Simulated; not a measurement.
**K2HS2NO6, one structure, two calculations**

Cell: a computed structure from the Materials Project (it need not be an observed phase).

Space group C2/c (No. 15); a = 12.7431, b = 7.7323, c = 7.2782 Å, β = 90.03°.

| site | Wyckoff | site symmetry | x | y | z |
| --- | --- | --- | --- | --- | --- |
| K | 8f | 1 | 0.1544 | 0.1366 | 0.8584 |
| H | 4e | 2 | 0.5000 | 0.9528 | 0.7500 |
| S | 8f | 1 | 0.5997 | 0.1779 | 0.8623 |
| N | 4e | 2 | 0.5000 | 0.0844 | 0.7500 |
| O13 | 8f | 1 | 0.5572 | 0.2695 | 0.0231 |
| O17 | 8f | 1 | 0.6665 | 0.0303 | 0.9077 |
| O21 | 8f | 1 | 0.6477 | 0.3000 | 0.7321 |

One atom of each set is listed; the run and its k-mesh use a cell of 24 atoms with edges of 7.45, 7.45, 7.28 Å.

First run. Level of theory: DFT, PBE, plane waves and PAW, scalar-relativistic, 420 eV cutoff, Γ-centred 3×3×3 k-points, Fermi–Dirac smearing 0.02 eV.

```
site  V_zz (10²¹ V/m²)     η
   K             -1.14  0.63
   H              3.55  0.22
   S              4.57  0.18
   N            -12.32  0.24
 O13             12.99  0.13
 O17             12.68  0.23
 O21             12.74  0.17
```

Second run. The same atoms and settings, except that the gradients are read without the response of the frozen cores to their surroundings (frozen_core: stored), which the first run includes.

Task: What does the second run give?

Result: 

| site | V_zz | η | change of V_zz |
| --- | --- | --- | --- |
| K | -1.11 | 0.62 | +0.03 |
| H | 3.55 | 0.22 | 0.00 |
| S | 4.49 | 0.20 | -0.08 |
| N | -12.74 | 0.24 | -0.42 |
| O13 | 13.39 | 0.13 | +0.40 |
| O17 | 13.08 | 0.23 | +0.40 |
| O21 | 13.14 | 0.17 | +0.40 |

The largest change of V_zz is on N, from -12.32 to -12.74. In per cent, |V_zz| changes by -3 on K, 0 on H, -2 on S, +3 on N, +3 on O (all sites that start above 0.5).

The largest force is 0.4 eV/Å, so the atoms aren't at the calculated equilibrium and relaxing them would move these values.

Of two timed runs behind this (inputs of 24 atoms), the shorter took 39 s of wall time and the longer 50 s, on one thread of Arm Neoverse V1. Launch command: `dft run input.yaml --threads 1 --pin off --max-ram 2560MiB --backend cpu --events-out ev --progress --plain --runs-dir out`. The hosts were shared, and the program was a development build.
